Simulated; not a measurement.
Crystal: NbRh.

```
Rh Nb
1.0
     2.84200    0.00000    0.00000
     0.00000    2.84200    0.00000
     0.00000    0.00000    3.80900
Rh Nb
1 1
Direct
  0.50000 0.50000 0.50000
  0.00000 0.00000 0.00000
```

| Quantity | Value |
| --- | --- |
| Program | unnamed code |
| Task | relaxation of cell and atoms |
| Functional | PBEsol |
| Potentials or basis | built-in PAW |
| Cutoff | 420 eV (not typed: the program's choice for these potentials) |
| k mesh | 9 × 9 × 7 |
| Occupations | fermi-dirac, width 0.05 eV |
| Spin | no spin polarisation |

At the start: volume 15.38 Å³/atom.

Question: Where does the relaxation end?

Answer: It ends after 5 steps and the volume is 15.30 Å³/atom (-0.5 %); space group P4/mmm (No. 123, to 0.05 Å).

Step by step:
```csv
step,energy change (eV),largest force (eV/Å),volume (Å³)
1,0.0000,0.0000,30.77
2,-0.0042,0.0000,30.64
3,-0.0042,0.0000,30.58
4,-0.0043,0.0000,30.60
5,-0.0042,0.0000,30.60
```

Final structure:
```cif
data_structure
_symmetry_space_group_name_H-M 'P 1'
_symmetry_Int_Tables_number 1
_cell_length_a 2.8220
_cell_length_b 2.8220
_cell_length_c 3.8429
_cell_angle_alpha 90.000
_cell_angle_beta 90.000
_cell_angle_gamma 90.000
_cell_volume 30.60
loop_
_atom_site_label
_atom_site_type_symbol
_atom_site_fract_x
_atom_site_fract_y
_atom_site_fract_z
_atom_site_occupancy
Rh1 Rh 0.50000 0.50000 0.50000 1
Nb1 Nb 0.00000 0.00000 0.00000 1
```

Caveat: the plane-wave basis is chosen anew once the cell has moved, so the energies of steps on either side of that aren't comparable; the PAW data sets come from PBE, with cores solved anew for the run's functional, which leaves a small shift of forces and pressure.

Cost: the PBEsol cell relaxation behind this (2 atoms in its input) took 7.4 s of wall time on 2 threads of Arm Neoverse V1, with a peak memory of 0.33 GiB. The command was `dft run input.yaml --threads 2 --pin off --max-ram 5632MiB --backend cpu --events-out ev --progress --plain --runs-dir out`. The host was shared, and the program was a development build.
